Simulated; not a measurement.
# MgPd3 at several levels of theory

One geometry, relaxed with PBE, and single points on it; plane waves with PAW potentials, scalar-relativistic unless the row names spin-orbit coupling. No spin polarisation. Meshes are on the primitive cell of 4 atoms. Gaps are the least over mesh and band path; pressure is positive in compression. Smearing is Gaussian, 0.10 eV.

```cif
data_structure
_symmetry_space_group_name_H-M 'Pm-3m'
_symmetry_Int_Tables_number 221
_cell_length_a 3.9700
_cell_length_b 3.9700
_cell_length_c 3.9700
_cell_angle_alpha 90.000
_cell_angle_beta 90.000
_cell_angle_gamma 90.000
_cell_volume 62.57
loop_
_atom_site_label
_atom_site_type_symbol
_atom_site_symmetry_multiplicity
_atom_site_Wyckoff_symbol
_atom_site_fract_x
_atom_site_fract_y
_atom_site_fract_z
_atom_site_occupancy
Mg1 Mg 1 a 0.00000 0.00000 0.00000 1
Pd1 Pd 3 c 0.00000 0.50000 0.50000 1
```

| level | cutoff (eV) | k mesh | gap (eV) | pressure (GPa) | rough cost with bands (core-min) |
| --- | --- | --- | --- | --- | --- |
| PBE | 420 | 10×10×10 | 0 | 0.0 | 0.3 |

Task: What do r2SCAN, PBE with spin-orbit coupling, PBEsol give on the same cell?

Result:
| level | cutoff (eV) | k mesh | gap (eV) | pressure (GPa) | rough cost with bands (core-min) |
| --- | --- | --- | --- | --- | --- |
| r2SCAN | 500 | 10×10×10 | 0 | -3.9 | 0.4 |
| PBE with spin-orbit coupling | 420 | 10×10×10 | 0 | 0.0 | 0.6 |
| PBEsol | 420 | 10×10×10 | 0 | -6.5 | 0.3 |